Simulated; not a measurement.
**MnGa$_{4}$: which magnetic state is lowest?**

Theory: DFT r2SCAN, scalar-relativistic, plane waves, PAW.

```
CELL_PARAMETERS angstrom
-2.77186 2.77186 2.77186
2.77186 -2.77186 2.77186
2.77186 2.77186 -2.77186
ATOMIC_POSITIONS crystal
Mn 0.00000 0.00000 0.00000
Ga 0.00000 0.00000 0.50000
Ga 0.00000 0.50000 0.00000
Ga 0.50000 0.00000 0.00000
Ga 0.50000 0.50000 0.50000
```

| Quantity | Value |
| --- | --- |
| plane-wave cutoff | 500 eV |
| Γ-centred k-mesh | 10×10×10 |
| occupation rule | Gaussian smearing, 0.1 eV |
| list of starting moments (μB, in atom order) | 4 0 0 0 0 |
| check for lower electronic states after the SCF | off |

All runs keep this geometry, which stands near equilibrium for the lowest state (largest force there 0.000 eV/Å, pressure 0.2 GPa) and needn't be a stable compound; relaxing each order can shift differences of a few meV. r2SCAN tends to overstate moments in metals, so a weak moment here may be absent in the real material. Site moments are spin moments in atom-centred spheres that scale with the neighbour distance. The states are those that the runs reached from these starts; a lower one can exist. No antiferromagnetic start is among these.

Question: Starts tried: no spin; ferromagnetic. Which state comes out lowest, and what are the moments?

Answer: Of the states reached here, with no antiferromagnetic start among them, the lowest is ferromagnetic, reached from the start “ferromagnetic”, with site moments (μB) Mn +1.14.

| start | ends | energy above lowest (meV/atom) | site moments (μB) | gap on mesh (eV) | P (GPa) |
| --- | --- | --- | --- | --- | --- |
| no spin | non-magnetic | 28.8 | none over 0.05 | metal | -1.0 |
| ferromagnetic | ferromagnetic | 0.00 | Mn +1.14 | metal | 0.2 |

Cost: 2 runs of about 3.2 core-minutes in all, on Intel Xeon Processor @ 2.50GHz (Skylake/Cascade Lake) (shared hosts).